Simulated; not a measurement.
LiIn: the change of pressure with volume scale

Periodic Kohn-Sham DFT of a crystal at fixed atoms, scaled to volume_scale times the given cell; pressure positive in compression, energy less spherical unpolarised free atoms, largest_vzz the field gradient of largest size among the nuclei. The results are calculated, by an electronic-structure code.

The cell before it is scaled or strained (space group Fd-3m, No. 227):
```
LiIn
1.0
      0.0000     3.3930     3.3930
      3.3930     0.0000     3.3930
      3.3930     3.3930     0.0000
Li In
2 2
Direct
  0.00000 0.00000 0.00000
  0.25000 0.25000 0.25000
  0.50000 0.50000 0.50000
  0.75000 0.75000 0.75000
```

Settings of every row: method all-electron PAW; functional PBEsol; relativity scalar; k mesh 9x9x9; filling fermi-dirac; smearing width 0.03 eV; nucleus gaussian.

Atom start moment: 0 on all atoms.

```
row  volume scale  V (Å³/atom)  pressure (GPa)
  1          0.94       18.359           2.588
  2          0.98        19.14           0.675
  3             1       19.531          -0.118
  4          1.01       19.726               ?
  5          1.04       20.312           -1.46
```

Question: what pressure should row 4 give?

Worked fit of pressure. Take u = (V_r/V)^(2/3) − 1 with V_r = 19.335 Å³ an atom, which is twice the finite (Eulerian) strain; such expansions in the strain, on which the Birch-Murnaghan equation of state is built, carry the rest volume and the bulk modulus. The shown rows have u = 0.03513, 0.00678, -0.0067, -0.03233. Least squares give pressure = 0.2675 + 59.456 × u + 187.15 × u² GPa; a straight line predicts inner rows, each left out in turn, worse (root mean square 0.14 against 0.009 GPa). The rows lie off it by 0.001, -0.004, 0.004, -0.001. The pressure vanishes at u = -0.0046, or V = 19.47 Å³ an atom, and there the bulk modulus at fixed shape and fractions is B = −V dP/dV = (2/3)(1 + u) dP/du = 38.3 GPa. The withheld row has u = -0.01326, so the fit gives 0.2675 + 59.456 × (-0.01326) + 187.15 × (-0.01326)² = -0.488 GPa.

The calculation gave -0.484 GPa. The fit lies 0.004 GPa (0.099 % of the column's range) below it; its largest miss of a shown row is 0.004 GPa.

Timing: 5 timed runs behind this (inputs of 4 atoms) took 6.9 to 14 s of wall time each (median 7.6 s), on one thread of Arm Neoverse V1. Launch command: `dft run input.yaml --threads 1 --pin off --max-ram 4096MiB --backend cpu --events-out ev --progress --plain --runs-dir out`. The hosts were shared, so the times are rough. The program was a development build.
